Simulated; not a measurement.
## A film clamped to a substrate in Mo$_{2}$N

Level of theory: DFT PBE, scalar-relativistic, plane waves, PAW. Cutoff 420 eV, Γ-centred 16×16×16 k-points, Gaussian smearing of 0.15 eV. No spin polarisation. Energies are free energies at this smearing, counted from the undisturbed cell; pressure is positive in compression.

The undisturbed cell (relaxed at this level; it needn't be the usual structure):

```xyz
6
Lattice="-2.1267 2.1267 4.0147 2.1267 -2.1267 4.0147 2.1267 2.1267 -4.0147" Properties=species:S:1:pos:R:3 pbc="T T T"
Mo    0.0000    0.0000    2.0931
Mo    2.1267    0.0000    0.0858
Mo    2.1267    0.0000    3.9289
Mo    0.0000    0.0000    5.9363
N     0.0000    0.0000    0.0000
N     0.0000    2.1267    2.0074
```

The cell (6 atoms, V0 = 72.63 Å³) is strained by p along both x and y and by q along z, fractional coordinates fixed. τp = (1/V0) ∂E/∂p = (σxx + σyy)(1 + p)(1 + q) and τq = (1/V0) ∂E/∂q = σzz(1 + p)², with tension positive.

| p | q | ΔE (meV/atom) | τp (GPa) | τq (GPa) |
| --- | --- | --- | --- | --- |
| 0.000 | 0.000 | 0.00 | -0.06 | -0.09 |
| -0.030 | 0.000 | 54.99 | -51.07 | -12.78 |
| 0.030 | 0.000 | 44.24 | 37.05 | 11.44 |
| 0.000 | -0.030 | 20.25 | -12.78 | -18.72 |
| 0.000 | 0.030 | 16.07 | 11.42 | 13.53 |

Question: Get the second derivatives of the energy density.

Answer: Central differences give A = ∂τp/∂p = 1469 GPa (C11 + C22 + 2 C12), C = ∂τq/∂q = 538 GPa (C33) and the cross term B = ∂τq/∂p = 404 GPa (C13 + C23); ∂τp/∂q = 403 GPa must equal B, and any difference shows higher-order terms. Steps this large leave an error of some per cent of A or C in all of these, which can swamp a small B. The ions are clamped.

Question: A film of this crystal grows with z along the normal on a substrate that imposes p. How does its thickness respond, and what does the misfit cost?

Answer: Count p and q from the stress-free cell. A free surface needs τq = 0, so q = −(B/C) p = -0.75 p. The energy density left is (A − B²/C) p²/2 = M p², with the biaxial modulus M = 583 GPa; a misfit of 1 % costs 4.40 meV/atom, against 5.55 meV/atom if the thickness were held.

Forces appear on the atoms along this scan, and letting them relax would lower the energy and soften the response. In a metal these slopes depend on the k mesh and the smearing.

Letting the thickness respond lowers the cost of a 1 % misfit only from 5.55 to 4.40 meV/atom, so most of the elastic energy remains in the film. The contraction under in-plane tension, q = -0.75 p, is far too small to conserve volume. This suggests a network that resists changes of bond length and angle alike, as expected where Mo 4d–N 2p covalency reinforces metallic Mo–Mo bonding. Compression costs more than equal extension along both strain paths because short-range repulsion steepens as the atoms approach.

The larger A doesn't make the plane stiffer than the normal, since it counts two strained axes and their coupling. Half of A nearly equals C plus half of B, as it would in a cubic crystal. The ordered empty nitrogen sites of this rock-salt-derived cell therefore leave little anisotropy in this particular combination, although they interrupt the Mo–N rows differently along z and in the plane. Because C11 and C12 enter only as a sum, resistance to in-plane shear, and with it full mechanical stability, remains undetermined.

Timing: 10 of the runs behind this (PBE single point; inputs of 6 atoms) took 17 to 46 s of wall time each (median 18 s), on 1 to 2 threads of AMD EPYC 7B13 (Zen 3) or Arm Neoverse V2. Launch command of the longest: `dft run input.yaml --threads 1 --pin off --max-ram 2560MiB --backend cpu --events-out ev --progress --plain --runs-dir out`. The hosts were shared, so the times are rough. The program was a development build.
